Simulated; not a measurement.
The system is WS2 (Tungstenite).

```
W S
1.0
     3.18000    0.00000    0.00000
    -1.59000    2.75396    0.00000
     0.00000    0.00000   12.50000
W S
2 4
Direct
  0.66667 0.33333 0.75000
  0.33333 0.66667 0.25000
  0.66667 0.33333 0.37500
  0.33333 0.66667 0.87500
  0.66667 0.33333 0.12500
  0.33333 0.66667 0.62500
```

- Program: an electronic-structure code
- Task: relaxation of cell and atoms
- Functional: PBE
- Potentials or basis: built-in PAW
- Cutoff: 420 eV (not typed: the program's choice for these potentials)
- k mesh: 10 × 10 × 3
- Occupations: fermi-dirac, width 0.05 eV
- Spin: no spin polarisation

At the start: volume 18.24 Å³/atom.

Question: How do energy, volume and symmetry change on relaxing?

Answer: It ends after 14 steps and the volume is 21.79 Å³/atom (+19.4 %); space group P6_3/mmc (No. 194, to 0.05 Å).

The path:
```tsv
step	energy change (eV)	largest force (eV/Å)	volume (Å³)
1	0.0000	0.1291	109.47
2	-0.0488	0.1077	116.63
3	-0.0680	0.0337	118.92
4	-0.0727	0.0212	121.30
5	-0.0743	0.0176	123.38
6	-0.0743	0.0175	124.49
7	-0.0744	0.0007	124.42
8	-0.0802	0.0014	124.42
9	-0.0813	0.0071	126.37
10	-0.0818	0.0237	129.08
11	-0.0818	0.0010	129.58
12	-0.0817	0.0025	130.56
13	-0.0817	0.0003	130.73
14	-0.0828	0.0000	130.73
```

Final structure:
```
W S
1.0
     3.18774    0.00000    0.00000
    -1.59387    2.76067    0.00000
     0.00000    0.00000   14.85516
W S
2 4
Cartesian
  1.5939 0.9202 11.1414
  0.0000 1.8404 3.7138
  1.5939 0.9202 5.2849
  0.0000 1.8404 12.7124
  1.5939 0.9202 2.1427
  0.0000 1.8404 9.5703
```

Caveat: the volume moved by over 15 %; the plane-wave basis is chosen anew once the cell has moved, so the energies of steps on either side of that aren't comparable; this functional lacks dispersion, which binds the layers, so the pressure and a relaxed spacing across them are unreliable, and here the layers came unbound.

The PBE cell relaxation behind this (6 atoms in its input) took 47 s on 2 threads of AMD EPYC 7R43 (Zen 3), with a peak memory of 0.5 GiB. Launch command: `dft run input.yaml --threads 2 --pin off --max-ram 5632MiB --backend cpu --events-out ev --progress --plain --runs-dir out`. The host was shared, so the time is rough. The program was a development build.
